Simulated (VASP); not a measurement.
Crystal: EuMg2Bi2.

```
Bi Eu Mg
1.0
     4.77160    0.00000    0.00000
    -2.38580    4.13233    0.00000
     0.00000    0.00000    7.83650
Bi Eu Mg
2 1 2
Direct
  0.33333 0.66667 0.75008
  0.66667 0.33333 0.24992
  0.00000 0.00000 0.00000
  0.33333 0.66667 0.37240
  0.66667 0.33333 0.62760
```

```yaml
Program: VASP 6.6.1
Task: relaxation of cell and atoms
Functional: PBE
Potentials_or_basis: VASP PAW PBE potentials, release 64 (Bi, Eu, Mg)
Cutoff: 600 eV
k_mesh: 5 × 5 × 3
Occupations: fermi-dirac, width 0.05 eV
Spin: collinear spin, ferromagnetic start
Starting_moments: "[0.0, 0.0, 7.0, 0.0, 0.0] μB"
```

At the start: pressure 1.3 GPa; volume 30.90 Å³/atom.

Q: Where does the relaxation end?

A: Over 17 steps the energy falls by 5.7 meV/atom and the volume is 31.85 Å³/atom (+3.1 %); space group P-3m1 (No. 164, to 0.05 Å); moment 6.98 μB per cell.

The path:
```csv
step,energy change (eV),largest force (eV/Å),pressure (GPa),volume (Å³)
1,0.0000,0.2099,1.28,154.52
2,-0.0242,0.0953,-0.89,160.10
3,-0.0233,0.1168,0.17,158.97
4,-0.0237,0.1115,0.10,159.25
5,-0.0241,0.1032,0.00,159.67
6,-0.0242,0.0992,-0.04,159.88
7,-0.0257,0.0851,-0.02,159.69
8,-0.0280,0.0437,0.05,159.11
9,-0.0281,0.0335,0.06,158.97
10,-0.0284,0.0127,-0.06,159.37
11,-0.0284,0.0151,-0.07,159.32
12,-0.0284,0.0163,-0.05,159.29
13,-0.0285,0.0067,0.05,158.99
14,-0.0285,0.0100,0.06,159.09
15,-0.0285,0.0123,0.04,159.16
16,-0.0285,0.0145,0.03,159.23
17,-0.0285,0.0076,0.02,159.25
```

Final structure:
```
Bi Eu Mg
1.0
     4.84871    0.00000    0.00000
    -2.42436    4.19911    0.00000
     0.00000    0.00000    7.82167
Bi Eu Mg
2 1 2
Direct
  0.33333 0.66667 0.75487
  0.66667 0.33333 0.24513
  0.00000 0.00000 0.00000
  0.33333 0.66667 0.37108
  0.66667 0.33333 0.62892
```

Caveat: without U or exact exchange the f levels are misplaced, which can close gaps and shift moments and volumes.

Time and hardware: the PBE cell relaxation behind this (5 atoms in its input) took 19 min on one MPI rank of Intel Xeon 6975P-C (Granite Rapids). Launch command: `mpirun -np 1 vasp_std > vasp.out`. The host was shared with other jobs.
